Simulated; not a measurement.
# LaGe3Rh (I4mm): further runs, part 2 of 2

Earlier steps stand in the parts before.

## (3) Relaxation of cell and atoms, RPBE

input.yaml reads:

```yaml
crystal:
  lattice:
    - [-2.2160949951, 2.2160949951, 5.0506525313]
    - [2.2160949951, -2.2160949951, 5.0506525313]
    - [2.2160949951, 2.2160949951, -5.0506525313]
  atoms:
    - { symbol: La, position: [0.57868442, 0.57868442, 0.0] }
    - { symbol: Rh, position: [0.23887923, 0.23887923, 0.0] }
    - { symbol: Ge, position: [0.00037862, 0.00037862, 0.0] }
    - { symbol: Ge, position: [0.84192515, 0.34192515, 0.5] }
    - { symbol: Ge, position: [0.34192515, 0.84192515, 0.5] }
hamiltonian:
  xc: rpbe
  pseudopotentials: { kind: paw }
kpoints:
  mp_grid: { grid: [7, 7, 7] }
scf:
  occupations: { method: fermi_dirac, width: 0.05 }
output:
  forces: true
  stress: true
  eigenvalues: true
relax:
  f_tol: 0.01
  max_steps: 40
  cell: { stress_tol: 0.05 }
```

Potentials or basis: built-in PAW.

The run is started by

```sh
$ dft run input.yaml --threads 2 --pin off --max-ram 5632MiB --backend cpu --events-out ev --progress --plain --runs-dir out
```

The log of the run:

```text
Warning: RAYON_NUM_THREADS=2 ignored (pool sized by the plan → 2); use --threads N
Engine: dft, aarch64-unknown-linux-gnu
Pseudopotentials: kind: paw
Pseudopotential: La, paw, valence charge 11, recommended cutoff 420 eV (normal), La.paw
Pseudopotential: Rh, paw, valence charge 17, recommended cutoff 420 eV (normal), Rh.paw
Pseudopotential: Ge, paw, valence charge 14, recommended cutoff 420 eV (normal), Ge.paw
Functional definition: RPBE
  parameter kappa = 0.804
  parameter beta = 0.06672455060314922
  exchange = rpbe_x(kappa = kappa, mu = beta*pi^2/3)
[... 120 lines left out ...]
       -0.000000      -0.000000       0.004859
  P = ⅓ Tr σ = 0.0082 GPa (0.082 kbar)
--- Band table (eV; the first three rows and the last of 40) ---
  k-point 0: bands = ["-65.3415", "-33.2777", "-33.2777", "-33.2609", "-19.7759", "-11.4956", "-11.4818", "-11.4640", "-11.4640", "-11.4606", "-11.3909", "-11.3810", "-11.3692", "-11.3671", "-11.3671", "-11.3270", "-11.3006", "-11.2842", "-11.2738", "-11.2738", "-3.5890", "-3.4570", "-3.4570", "1.5586", "6.0135", "6.1193", "8.7037", "8.7037", "9.8235", "10.1725", "10.6217", "10.7613", "11.6957", "11.6957", "13.2271", "13.2271", "13.9547", "14.3585", "14.8986", "14.9080", "14.9080", "15.0283"]
  k-point 1: bands = ["-65.3415", "-33.2779", "-33.2779", "-33.2608", "-19.7728", "-11.4937", "-11.4734", "-11.4660", "-11.4619", "-11.4617", "-11.3996", "-11.3779", "-11.3729", "-11.3678", "-11.3661", "-11.3256", "-11.3011", "-11.2862", "-11.2744", "-11.2739", "-3.5818", "-3.5034", "-3.4882", "1.8815", "5.6216", "5.9943", "8.4268", "8.9280", "10.0763", "10.4030", "10.6610", "10.7492", "11.7677", "11.8602", "12.1312", "12.6928", "14.5674", "14.5719", "14.8685", "14.8815", "14.9254", "15.0473"]
  k-point 2: bands = ["-65.3415", "-33.2784", "-33.2784", "-33.2606", "-19.7660", "-11.4893", "-11.4746", "-11.4617", "-11.4584", "-11.4540", "-11.4194", "-11.3842", "-11.3693", "-11.3663", "-11.3626", "-11.3234", "-11.2997", "-11.2892", "-11.2771", "-11.2752", "-3.5988", "-3.5581", "-3.5498", "2.7139", "4.8862", "5.6695", "8.3464", "9.3570", "9.5321", "9.9692", "10.5397", "11.1945", "11.3859", "11.4134", "11.9337", "13.8937", "14.3893", "14.7804", "14.8847", "14.8929", "14.9826", "15.0300"]
  k-point 39: bands = ["-65.3415", "-33.2779", "-33.2777", "-33.2609", "-19.7734", "-11.4949", "-11.4773", "-11.4639", "-11.4638", "-11.4613", "-11.3954", "-11.3775", "-11.3698", "-11.3686", "-11.3678", "-11.3264", "-11.3004", "-11.2862", "-11.2740", "-11.2732", "-3.6746", "-3.5072", "-3.4579", "2.3181", "5.0797", "5.7506", "8.9813", "9.2114", "9.2896", "10.4229", "10.4550", "10.8439", "11.3433", "13.4255", "13.4570", "14.2058", "14.2757", "14.4765", "14.7081", "14.7846", "14.9334", "14.9568"]
--- Relaxed structure (4 steps of the walk, 4 accepted, 1 SCFs on fresh bases) ---
  F+E_penalty+E_count = -25575.96007840 eV   max|allowed force component| = 2.930e-3 eV/Å   (the final SCF, on the basis selected at the relaxed cell)
  cell:  # Å, volume = 103.3650 Å³
    - [-2.2478535859911233, 2.2478535859911233, 5.114195774774914]
    - [2.2478535859911233, -2.2478535859911233, 5.114195774774914]
    - [2.2478535859911233, 2.2478535859911233, -5.114195774774914]
  atoms:
    - { symbol: La, position: [0.5786974899520286, 0.5786974899520286, 4.735718268803922e-18] }
    - { symbol: Rh, position: [0.23892214538687426, 0.23892214538687426, 1.9718111821698456e-18] }
    - { symbol: Ge, position: [0.0006339260354376051, 0.0006339260354376053, 1.1823079283705032e-19] }
    - { symbol: Ge, position: [0.8417695043128297, 0.34176950431282965, 0.5] }
    - { symbol: Ge, position: [0.34176950431282965, 0.8417695043128297, 0.5] }
```

Wall time 56 s (2 threads of Arm Neoverse V2, shared host); peak memory 0.51 GiB.

What came out:

| Property | Result |
| --- | --- |
| Free energy | -25575.9601 eV |
| Relaxed volume | 20.67 Å³/atom |
| Relaxed cell | a = 6.022 Å, b = 6.022 Å, c = 6.022 Å, α = 136.16°, β = 136.16°, γ = 63.73° |
| Space group after relaxing (to 0.05 Å) | I4mm (No. 107) |
| Energy gained by relaxing | 10.6 meV/atom |
| Ionic steps | 5 |
| Pressure after relaxing | 0.0 GPa |
| Band gap on the k mesh | none (metal or under the smearing width) |

Forces on the atoms (eV/Å):
```
La   0.000  0.000  0.000
Rh   0.000  0.000 -0.003
Ge   0.000  0.000  0.000
Ge   0.000  0.000  0.002
Ge   0.000  0.000  0.002
```

The path:
```tsv
step	energy change (eV)	largest force (eV/Å)	volume (Å³)
1	0.0000	0.1357	99.22
2	-0.0440	0.0759	104.96
3	-0.0520	0.0114	103.49
4	-0.0521	0.0031	103.37
5	-0.0532	0.0029	103.37
```

Final structure:
```
La Rh Ge
1.0
    -2.24785    2.24785    5.11420
     2.24785   -2.24785    5.11420
     2.24785    2.24785   -5.11420
La Rh Ge
1 1 3
Direct
  0.57870 0.57870 0.00000
  0.23892 0.23892 0.00000
  0.00063 0.00063 0.00000
  0.84177 0.34177 0.50000
  0.34177 0.84177 0.50000
```

Caveat: the plane-wave basis is chosen anew once the cell has moved, so the energies of steps on either side of that aren't comparable; the PAW data sets come from PBE, with cores solved anew for the run's functional, which leaves a small shift of forces and pressure. Spin-orbit coupling is left out, which matters for the levels of La.

## (4) Relaxation of cell and atoms, revPBE

input.yaml: that of step 3 with these lines changed.

```diff
@@ -12,3 +12,3 @@
 hamiltonian:
-  xc: rpbe
+  xc: revpbe
   pseudopotentials: { kind: paw }
@@ -22,2 +22,6 @@
   eigenvalues: true
+  write_density: true
+  write_potential: true
+  elf: true
+  volumetric_format: npy
 relax:
```

Potentials or basis: built-in PAW.

The run is started by

```sh
$ dft run input.yaml --threads 2 --pin off --max-ram 5632MiB --backend cpu --events-out ev --progress --plain --runs-dir out
```

The log of the run:

```text
Warning: RAYON_NUM_THREADS=2 ignored (pool sized by the plan → 2); use --threads N
[... 5 set-up lines as earlier in the session ...]
Functional definition: revPBE
  parameter kappa = 1.245
[... 1 set-up line as earlier in the session ...]
  exchange = pbe_x(kappa = kappa, mu = beta*pi^2/3)
  correlation = pbe_c(beta = beta)
[... 124 lines left out ...]
  k-point 2: bands = ["-65.2778", "-33.2158", "-33.2157", "-33.1982", "-19.6683", "-11.4149", "-11.3998", "-11.3872", "-11.3835", "-11.3795", "-11.3441", "-11.3099", "-11.2946", "-11.2914", "-11.2876", "-11.2489", "-11.2247", "-11.2155", "-11.2027", "-11.2005", "-3.5059", "-3.4633", "-3.4550", "2.7518", "4.9314", "5.7212", "8.3934", "9.4080", "9.5842", "10.0218", "10.5964", "11.2549", "11.4496", "11.4807", "12.0005", "13.9705", "14.4742", "14.8692", "14.9752", "14.9837", "15.0753", "15.1238"]
  k-point 39: bands = ["-65.2779", "-33.2152", "-33.2150", "-33.1987", "-19.6758", "-11.4204", "-11.4033", "-11.3893", "-11.3892", "-11.3863", "-11.3195", "-11.3029", "-11.2953", "-11.2937", "-11.2930", "-11.2520", "-11.2253", "-11.2123", "-11.1994", "-11.1985", "-3.5852", "-3.4112", "-3.3602", "2.3590", "5.1306", "5.7999", "9.0286", "9.2597", "9.3375", "10.4790", "10.5096", "10.9013", "11.4069", "13.4976", "13.5366", "14.2795", "14.3508", "14.5560", "14.7964", "14.8699", "15.0208", "15.0473"]
--- Relaxed structure (4 steps of the walk, 4 accepted, 1 SCFs on fresh bases) ---
  F+E_penalty+E_count = -25566.11169312 eV   max|allowed force component| = 3.306e-3 eV/Å   (the final SCF, on the basis selected at the relaxed cell)
  cell:  # Å, volume = 102.7121 Å³
    - [-2.2432284922696857, 2.2432284922696857, 5.102871159559373]
    - [2.2432284922696857, -2.2432284922696857, 5.102871159559373]
    - [2.2432284922696857, 2.2432284922696857, -5.102871159559373]
  atoms:
    - { symbol: La, position: [0.5787813500460475, 0.5787813500460475, 3.989138205904011e-18] }
    - { symbol: Rh, position: [0.23887676022077634, 0.23887676022077634, 1.6276037755447103e-18] }
    - { symbol: Ge, position: [0.0005532202260368249, 0.000553220226036825, 8.108487983242863e-20] }
    - { symbol: Ge, position: [0.8417906197535698, 0.3417906197535698, 0.5] }
    - { symbol: Ge, position: [0.3417906197535698, 0.8417906197535698, 0.5] }
```

v_z.tsv:

```text
# z_ang	v_es[eV]	v_tot[eV]
# format = dft-planar-average/11
# xc	revpbe
# density_cutoff_ev	1680
# datasets	La=:simpson_from_first_knot:soft:shift=321082	Rh=:simpson_from_first_knot:soft:shift=246903	Ge=:simpson_from_first_knot:soft:shift=525499
# lattice	-2.243228492	2.243228492	5.102871160
# lattice	2.243228492	-2.243228492	5.102871160
# lattice	2.243228492	2.243228492	-5.102871160
# sites	5
# site	57	0.000000000	0.000000000	5.906893318
# site	45	0.000000000	-0.000000000	2.437914661
# site	32	0.000000000	0.000000000	0.005646023
# site	32	0.000000000	2.243228492	3.488226992
# site	32	2.243228492	-0.000000000	3.488226992
0.000000	1.039163e0	-1.115819e1
0.133525	1.103525e0	-1.107345e1
0.267050	1.299975e0	-1.081752e1
0.400574	1.635927e0	-1.038661e1
0.534099	2.116420e0	-9.778590e0
0.667624	2.738149e0	-8.997996e0
[... 37 lines left out ...]
5.741564	1.299975e0	-1.081752e1
5.875089	1.103525e0	-1.107345e1
```

Run time: 62 s. Hardware: 2 threads of Arm Neoverse V2, shared host; peak memory 0.51 GiB.

What came out:

```
Free energy                            : -25566.1117 eV
Relaxed volume                         : 20.54 Å³/atom
Relaxed cell                           : a = 6.009 Å, b = 6.009 Å, c = 6.009 Å, α = 136.16°, β = 136.16°, γ = 63.74°
Space group after relaxing (to 0.05 Å) : I4mm (No. 107)
Energy gained by relaxing              : 7.7 meV/atom
Ionic steps                            : 5
Pressure after relaxing                : 0.0 GPa
Largest force after relaxing           : 0.003 eV/Å
Band gap on the k mesh                 : none (metal or under the smearing width)
```

Forces in eV/Å, atoms in the order of the input:
```
La   0.000  0.000  0.000
Rh   0.000  0.000 -0.003
Ge   0.000  0.000  0.000
Ge   0.000  0.000  0.002
Ge   0.000  0.000  0.002
```

Step by step:
```tsv
step	energy change (eV)	largest force (eV/Å)	volume (Å³)
1	0.0000	0.1239	99.22
2	-0.0314	0.0662	104.09
3	-0.0375	0.0119	102.81
4	-0.0375	0.0034	102.71
5	-0.0384	0.0033	102.71
```

Final structure:
```cif
data_structure
_symmetry_space_group_name_H-M 'P 1'
_symmetry_Int_Tables_number 1
_cell_length_a 6.0086
_cell_length_b 6.0086
_cell_length_c 6.0086
_cell_angle_alpha 136.157
_cell_angle_beta 136.157
_cell_angle_gamma 63.738
_cell_volume 102.71
loop_
_atom_site_label
_atom_site_type_symbol
_atom_site_fract_x
_atom_site_fract_y
_atom_site_fract_z
_atom_site_occupancy
La1 La 0.57878 0.57878 0.00000 1
Rh1 Rh 0.23888 0.23888 0.00000 1
Ge1 Ge 0.00055 0.00055 0.00000 1
Ge2 Ge 0.84179 0.34179 0.50000 1
Ge3 Ge 0.34179 0.84179 0.50000 1
```

Caveat: the plane-wave basis is chosen anew once the cell has moved, so the energies of steps on either side of that aren't comparable; the PAW data sets come from PBE, with cores solved anew for the run's functional, which leaves a small shift of forces and pressure. The run has no spin-orbit coupling, so splittings on La are missing.

## (5) Summary

| level | gap on the mesh (eV) | pressure (GPa) | relaxed volume (Å³/atom) |
| --- | --- | --- | --- |
| PBEsol | none | 0.0 | 19.38 |
| RPBE | none | 0.0 | 20.67 |
| revPBE | none | 0.0 | 20.54 |

Alike in all rows: task relaxation of cell and atoms; potentials or basis built-in PAW; no spin polarisation; cell relaxed; k mesh 7 × 7 × 7; cutoff (eV) 420; smearing fermi-dirac 0.05 eV.

Caveats: the plane-wave basis is chosen anew once the cell has moved, so the energies of steps on either side of that aren't comparable; the PAW data sets come from PBE, with cores solved anew for the run's functional, which leaves a small shift of forces and pressure.

Total energies depend on the potentials used, so only differences within one code and one set of settings carry meaning.
